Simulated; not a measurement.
Space group P6_3/mmc (No. 194). a = 2.859 Å, b = 2.859 Å, c = 9.892 Å, α = 90.00°, β = 90.00°, γ = 120.00°
```tsv
atom	site	symmetry	x	y	z
Re	4f	3m.	0.3333	0.6667	0.6085
C	2c	-6m2	0.3333	0.6667	0.2500
```

Equation of state of this Re2C structure (not necessarily the ground state), with shape and atoms relaxed at each volume where symmetry leaves them free. It has no gap at any of these volumes. Computed with an electronic-structure code, DFT PBE, scalar-relativistic, plane waves, PAW.

Plane waves to 420 eV, a k mesh through Γ of 12×12×4 on the computed 6-atom cell and Gaussian smearing (0.10 eV); no spin polarisation.

```tsv
V (Å³/atom)	E − E(largest V) (meV/atom)	P (GPa)
10.270	142.05	67.74
10.620	17.99	46.41
10.970	-63.09	28.33
11.320	-107.77	13.00
11.670	-121.58	0.01
12.020	-109.19	-11.01
12.370	-74.66	-20.32
12.837	0.00	-30.53
```

Q: Fit a third-order Birch–Murnaghan equation to E(V).

A: V0 = 11.67 Å³/atom, B0 = 398 GPa, B0' = 4.5.

Spin-orbit coupling is left out, which matters for the bands of heavy elements.

Cost: 8 runs of about 3 core-minutes in all, on Intel Xeon Platinum 8581C (Emerald Rapids) (shared hosts).